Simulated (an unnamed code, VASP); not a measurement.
One calculation of Pd, two programs

```xyz
1
Lattice="0.0000 1.9068 1.9068 1.9068 0.0000 1.9068 1.9068 1.9068 0.0000" Properties=species:S:1:pos:R:3 pbc="T T T"
Pd    0.0000    0.0000    0.0000
```

Alike in both runs: task single point; functional BLYP; dispersion D4; k mesh 12 × 12 × 12; occupations fermi-dirac, width 0.05 eV; no spin polarisation.

|  | VASP | unnamed code |
| --- | --- | --- |
| version | VASP 6.6.1 | unnamed code |
| potentials or method | VASP PAW PBE potentials, release 64 (Pd) | unnamed-code PAW |
| plane-wave cutoff (eV) | 520 | 420 |
| valence electrons in the cell | 10 | 18 |

VASP gave:

* gap on the k mesh at the Fermi level (eV): none
* pressure (GPa): 23.6
* dispersion energy (meV/atom): -1006.8

Task: What did the unnamed code give for the same quantities?

Result: gap on the k mesh at the Fermi level (eV): none; pressure (GPa): 23.0; dispersion energy (meV/atom): -1006.9.

A gap of «none» marks a metal or a gap that the smearing closes. The two sets of potentials don't hold the same shells in valence.

Caveats: pairwise dispersion overbinds metals, which lowers pressure and volume; so large a pressure means that the cell lies far from this level's equilibrium, or that cutoff or potentials fall short (VASP); the potentials were made for another functional, which shifts forces and pressure (VASP); the PAW data sets come from PBE, with cores solved anew for the run's functional, which leaves a small shift of forces and pressure (unnamed code).

Cost of the runs:

|  | VASP | unnamed code |
| --- | --- | --- |
| wall time | not given | 0.51 s |
| run on | 1 core | 2 threads |
| processor | AMD EPYC 7R13 (Zen 3) | Intel Xeon Platinum 8488C (Sapphire Rapids) |
| launch command | `mpirun -np 1 vasp_std > vasp.out` | `dft run input.yaml --threads 2 --pin off --max-ram 5120MiB --backend cpu --events-out ev --progress --plain --runs-dir out` |

Each time is that of a single run on a shared host, so it is rough. A run may also have computed things that aren't shown. The unnamed code was a development build.
